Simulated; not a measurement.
# NaTiO2 (R-3m): a series of runs, part 2 of 2

Earlier steps stand in the parts before.

**3. Relaxation of cell and atoms, PBEsol+D3(BJ)**

The input, input.yaml:

```yaml
crystal:
  lattice:
    - [1.50659145, 0.8698309792, 5.3990454898]
    - [-1.50659145, 0.8698309792, 5.3990454898]
    - [0.0, -1.7396619584, 5.3990454898]
  atoms:
    - { symbol: Ti, position: [0.5, 0.5, 0.5] }
    - { symbol: Na, position: [0.0, 0.0, 0.0] }
    - { symbol: O, position: [0.23619639, 0.23619639, 0.23619639] }
    - { symbol: O, position: [0.76380361, 0.76380361, 0.76380361] }
hamiltonian:
  xc: pbesol
  pseudopotentials: { kind: paw }
  dispersion: d3bj
kpoints:
  mp_grid: { grid: [10, 10, 10] }
scf:
  occupations: { method: fermi_dirac, width: 0.05 }
output:
  forces: true
  stress: true
  eigenvalues: true
relax:
  f_tol: 0.01
  max_steps: 40
  cell: { stress_tol: 0.05 }
```

Potentials or basis: built-in PAW.

Command:

```
dft run input.yaml --threads 2 --pin off --max-ram 5632MiB --backend cpu --events-out ev --progress --plain --runs-dir out
```

Log:

```text
Warning: RAYON_NUM_THREADS=2 ignored (pool sized by the plan → 2); use --threads N
basis.fft_grid_basis auto: the FFT boxes are laid along the combinations [[1, 0, -1], [0, 1, -1], [0, 0, 1]] of the cell's own vectors, 3.013, 3.013 and 5.672 Å long. The dense box has 24×24×40 points. Along the cell's own vectors, as sized, it would have 40×40×40, 2.78 times as many. Of the 12 symmetry operations that the crystal satisfies within crystal.symmetry.tolerance (time reversal apart; of a slab, those that keep its plane) the dense box along the cell's own vectors carries 12, and the one as laid loses 8 of those. basis.fft_grid_basis: typed keeps the cell's own vectors: state it where this run's energies or levels are differenced outside the engine with another run's, or held beside a run that keeps those vectors.
Engine: dft, aarch64-unknown-linux-gnu
Pseudopotentials: kind: paw
Pseudopotential: Ti, paw, valence charge 12, recommended cutoff 420 eV (normal), Ti.paw
Pseudopotential: Na, paw, valence charge 9, recommended cutoff 420 eV (normal), Na.paw
Pseudopotential: O, paw, valence charge 6, recommended cutoff 420 eV (normal), O.paw
Functional definition: PBEsol
  exchange = pbesol_x
  correlation = pbesol_c
Crystal: 4 atoms, lattice volume = 42.452 Å³
Basis set: ecut = 420 eV, 799 PW (Γ), FFT grids on a1−a3, a2−a3, a3, exchange–correlation on 48×48×80 points (8 copies of the dense FFT grid, shifted against one another)
Bands: 21, of which v1, the nominal top of the filled ones, is band 17 counted from 1 (16 counted from 0)
Symmetry: 12 space group operations
Space group: R-3m (ITA 166), of the structure as read, at distance tolerance 3.5e-5 Å
[... 113 lines left out ...]
  atom   2  Na     0.00000000     0.00000000    -0.00000000
  atom   3  O      0.00000000    -0.00000000    -0.00057179
  atom   4  O     -0.00000000     0.00000000     0.00057179
  max |Σ_I F_I| component: 9.25e-18 eV/Å
--- Stress (GPa, compression-positive) ---
        0.023586       0.000000       0.000000
        0.000000       0.023586      -0.000000
        0.000000      -0.000000       0.000155
  P = ⅓ Tr σ = 0.0158 GPa (0.158 kbar)
--- Band table (eV; the first three rows and the last of 116) ---
  k-point 0: bands = ["-45.4910", "-39.6927", "-21.9211", "-21.6343", "-21.6343", "-11.8963", "-11.6807", "-11.6807", "-8.1953", "-6.7660", "4.4605", "6.5903", "6.5903", "8.1169", "8.7758", "8.7758", "12.7662", "12.7662", "13.1452", "14.9289", "15.6597"]
  k-point 1: bands = ["-45.4823", "-39.6894", "-21.9042", "-21.7015", "-21.6473", "-11.8834", "-11.7184", "-11.6871", "-8.0630", "-6.8074", "4.6465", "6.3348", "6.6448", "8.2339", "8.2688", "8.6146", "12.7156", "12.9534", "13.2220", "15.2168", "15.6365"]
  k-point 2: bands = ["-45.4593", "-39.6809", "-21.8807", "-21.8525", "-21.6811", "-11.8500", "-11.8116", "-11.7037", "-7.7302", "-6.9010", "5.1070", "5.9662", "6.7571", "7.0807", "8.2856", "8.3299", "12.4871", "13.3721", "13.5111", "15.0997", "15.7607"]
  k-point 115: bands = ["-45.4910", "-39.6928", "-21.9196", "-21.6343", "-21.6343", "-11.9371", "-11.6808", "-11.6808", "-7.8828", "-7.0786", "5.2703", "6.6305", "6.6305", "6.8139", "8.7021", "8.7021", "12.7791", "12.7791", "13.3612", "15.7118", "15.7118"]
--- Relaxed structure (5 steps of the walk, 5 accepted, 2 SCFs on fresh bases) ---
  F+E_penalty+E_count = -5077.59715636 eV   max|allowed force component| = 5.718e-4 eV/Å   (the final SCF, on the basis selected at the relaxed cell)
  cell:  # Å, volume = 40.0290 Å³
    - [1.4620529775166557, 0.844116680138735, 5.405778036826596]
    - [-1.4620529775166557, 0.844116680138735, 5.405778036826596]
    - [8.026979086110716e-33, -1.68823336027747, 5.405778036826596]
  atoms:
    - { symbol: Ti, position: [0.5000000000000001, 0.5000000000000001, 0.5000000000000001] }
    - { symbol: Na, position: [3.848928792795641e-20, 3.848928792795978e-20, 3.848928792795791e-20] }
    - { symbol: O, position: [0.23755263833669577, 0.23755263833669577, 0.23755263833669577] }
    - { symbol: O, position: [0.7624473616633043, 0.7624473616633043, 0.7624473616633043] }
```

It took 23 s on 2 threads of Arm Neoverse V1, shared host; peak memory 0.41 GiB.

Results:

```
Free energy                            : -5077.5972 eV
Relaxed volume                         : 10.01 Å³/atom
Relaxed cell                           : a = 5.663 Å, b = 5.663 Å, c = 5.663 Å, α = 29.92°, β = 29.92°, γ = 29.92°
Space group after relaxing (to 0.05 Å) : R-3m (No. 166)
Energy gained by relaxing              : 20.8 meV/atom
Ionic steps                            : 7
Pressure after relaxing                : 0.0 GPa
Band gap on the k mesh                 : none (metal or under the smearing width)
```

The path:
```
step  energy change (eV)  largest force (eV/Å)  volume (Å³)
   1              0.0000                0.0284        42.45
   2             -0.0748                0.1510        40.90
   3             -0.0891                0.0576        40.11
   4             -0.0893                0.0004        40.11
   5             -0.0831                0.0002        40.11
   6             -0.0835                0.0006        40.03
   7             -0.0832                0.0006        40.03
```

Final structure:
```cif
data_structure
_symmetry_space_group_name_H-M 'P 1'
_symmetry_Int_Tables_number 1
_cell_length_a 5.6633
_cell_length_b 5.6633
_cell_length_c 5.6633
_cell_angle_alpha 29.922
_cell_angle_beta 29.922
_cell_angle_gamma 29.922
_cell_volume 40.03
loop_
_atom_site_label
_atom_site_type_symbol
_atom_site_fract_x
_atom_site_fract_y
_atom_site_fract_z
_atom_site_occupancy
Ti1 Ti 0.50000 0.50000 0.50000 1
Na1 Na 0.00000 0.00000 0.00000 1
O1 O 0.23755 0.23755 0.23755 1
O2 O 0.76245 0.76245 0.76245 1
```

Levels at points of the mesh, in eV from the Fermi level:
| k point | band 15 | band 16 | band 17 | band 18 | band 19 | band 20 |
| --- | --- | --- | --- | --- | --- | --- |
| (0.00, 0.00, 0.00) | -3.72 | -3.72 | 0.27 | 0.27 | 0.65 | 2.43 |
| (0.00, 0.00, -0.50) | -5.11 | -4.51 | -0.64 | 1.77 | 1.89 | 3.52 |
| (0.00, -0.50, -0.50) | -4.87 | -4.51 | -0.92 | 1.77 | 1.90 | 3.63 |
| (-0.50, -0.50, -0.50) | -3.79 | -3.79 | 0.29 | 0.29 | 0.87 | 3.22 |

Caveat: the plane-wave basis is chosen anew once the cell has moved, so the energies of steps on either side of that aren't comparable; the pressure holds a Pulay correction of +0.6 GPa for the finite cutoff; an odd number of electrons without spin polarisation forces a metal; a magnetic or distorted state may lie lower; semilocal functionals often make such compounds metallic where correlation or magnetic order opens a gap, which also shifts bond lengths; pairwise dispersion overbinds metals, which lowers pressure and volume; the PAW data sets come from PBE, with cores solved anew for the run's functional, which leaves a small shift of forces and pressure.
